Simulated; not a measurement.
The system is Al2O3.

```
Al O
1.0
     2.39880    1.38495    4.46271
    -2.39880    1.38495    4.46271
     0.00000   -2.76990    4.46271
Al O
4 6
Direct
  0.69320 0.69320 0.69320
  0.30680 0.30680 0.30680
  0.50000 0.50000 0.50000
  0.00000 0.00000 0.00000
  0.10797 0.39604 0.72036
  0.27964 0.89203 0.60396
  0.60396 0.27964 0.89203
  0.39604 0.72036 0.10797
  0.72036 0.10797 0.39604
  0.89203 0.60396 0.27964
```

Measurements of this composition are mostly on another form, of space group No. 167.

| Quantity | Value |
| --- | --- |
| Program | unnamed code |
| Task | relaxation of cell and atoms |
| Functional | revPBE |
| Potentials or basis | built-in PAW |
| Cutoff | 420 eV (not typed: the program's choice for these potentials) |
| k mesh | 5 × 5 × 5 |
| Occupations | fermi-dirac, width 0.05 eV |
| Spin | no spin polarisation |

At the start: volume 8.90 Å³/atom.

How do energy, volume and symmetry change on relaxing?

It ends after 11 steps and the volume is 9.38 Å³/atom (+5.4 %); space group R-3 (No. 148, to 0.05 Å).

Step by step:
```tsv
step	energy change (eV)	largest force (eV/Å)	volume (Å³)
1	0.0000	0.3349	88.96
2	-0.1000	0.1848	90.92
3	-0.1393	0.0323	93.35
4	-0.1389	0.0153	93.51
5	-0.1389	0.0124	93.51
6	-0.1390	0.0009	93.50
7	-0.1681	0.0020	93.50
8	-0.1674	0.0006	93.78
9	-0.1686	0.0006	93.78
10	-0.1685	0.0000	93.80
11	-0.1685	0.0001	93.80
```

Final structure:
```
CELL_PARAMETERS angstrom
2.43735 1.40721 4.55792
-2.43735 1.40721 4.55792
0.00000 -2.81441 4.55792
ATOMIC_POSITIONS crystal
Al 0.69264 0.69264 0.69264
Al 0.30736 0.30736 0.30736
Al 0.50000 0.50000 0.50000
Al 0.00000 0.00000 0.00000
O 0.10729 0.39651 0.72014
O 0.27986 0.89271 0.60349
O 0.60349 0.27986 0.89271
O 0.39651 0.72014 0.10729
O 0.72014 0.10729 0.39651
O 0.89271 0.60349 0.27986
```

Caveat: the plane-wave basis is chosen anew once the cell has moved, so the energies of steps on either side of that aren't comparable; the pressure holds a Pulay correction of +0.7 GPa for the finite cutoff; the PAW data sets come from PBE, with cores solved anew for the run's functional, which leaves a small shift of forces and pressure.

Timing: a run of the revPBE cell relaxation behind this (10 atoms in its input) took 11 s (wall time) on 4 threads of Arm Neoverse V2, with a peak memory of 0.43 GiB. The command was `dft run input.yaml --threads 4 --pin off --max-ram 11264MiB --backend cpu --events-out ev --progress --plain --runs-dir out`. The host was shared with other jobs. The program was a development build.
